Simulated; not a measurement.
**Relaxation of VFe**

All numbers below come from DFT PBE, scalar-relativistic, plane waves, PAW. (420 eV cutoff, 14×14×14 k-mesh, Gaussian smearing of 0.10 eV, collinear spin)

What was changed: relaxed at 1 GPa.

Command:

```bash
dft run input.yaml --threads 1 --pin off --max-ram 1331MiB --backend cpu --events-out ev --progress --plain --runs-dir out
```

Input:

```yaml
crystal:
  lattice:
    - [2.8711405114, 0.0, 0.0]
    - [0.0, 2.8711405114, 0.0]
    - [0.0, 0.0, 2.8711405114]
  atoms:
    - { symbol: V, position: [0.5, 0.5, 0.5], spin: -0.27 }
    - { symbol: Fe, position: [0.0, 0.0, 0.0], spin: 1.28 }
basis:
  ecutwfc: 420
kpoints:
  mp_grid: { grid: [14, 14, 14] }
hamiltonian:
  xc: pbe
scf:
  occupations: { method: gaussian, width: 0.1 }
output:
  forces: true
  stress: true
  eigenvalues: true
  populations: true
magnetization:
  spin_polarized: true
relax:
  adjacent_minimum: "off"
  f_tol: 0.008
  max_steps: 50
  cell: { stress_tol: 0.08, p_target: 1.0 }
```

F is the free energy. Steps run on the plane waves of an earlier cell, but the last one, and at times one on the way, on a freshly chosen basis, so a repeated geometry can differ a little in energy. The relaxation lowers the enthalpy F + PV at the target pressure, so F itself can rise.

Steps:

| step | F − F(1) (eV) | largest force component (eV/Å) | V (Å³/atom) | P (GPa) |
| --- | --- | --- | --- | --- |
| 1 | 0.0000 | 0.000 | 11.834 | 1.98 |
| 2 | -0.0008 | 0.000 | 11.875 | 1.27 |
| 3 | -0.0010 | 0.000 | 11.891 | 1.00 |
| 4 | -0.0011 | 0.000 | 11.891 | 1.01 |

Relaxed structure:

```cif
data_structure
_symmetry_space_group_name_H-M 'P 1'
_symmetry_Int_Tables_number 1
_cell_length_a 2.8757
_cell_length_b 2.8757
_cell_length_c 2.8757
_cell_angle_alpha 90.000
_cell_angle_beta 90.000
_cell_angle_gamma 90.000
_cell_volume 23.78
loop_
_atom_site_label
_atom_site_type_symbol
_atom_site_fract_x
_atom_site_fract_y
_atom_site_fract_z
_atom_site_occupancy
V1 V 0.50000 0.50000 0.50000 1
Fe1 Fe 0.00000 0.00000 0.00000 1
```

It takes space group Pm-3m (No. 221, cubic). Conventional cell: a = 2.876 Å, b = 2.876 Å, c = 2.876 Å, α = 90.00°, β = 90.00°, γ = 90.00°. V (site symmetry m-3m) has 8 Fe at 2.49 Å as nearest neighbours. Fe (site symmetry m-3m) has 8 V at 2.49 Å as nearest neighbours.

The run converged. The run took about 40 core-seconds.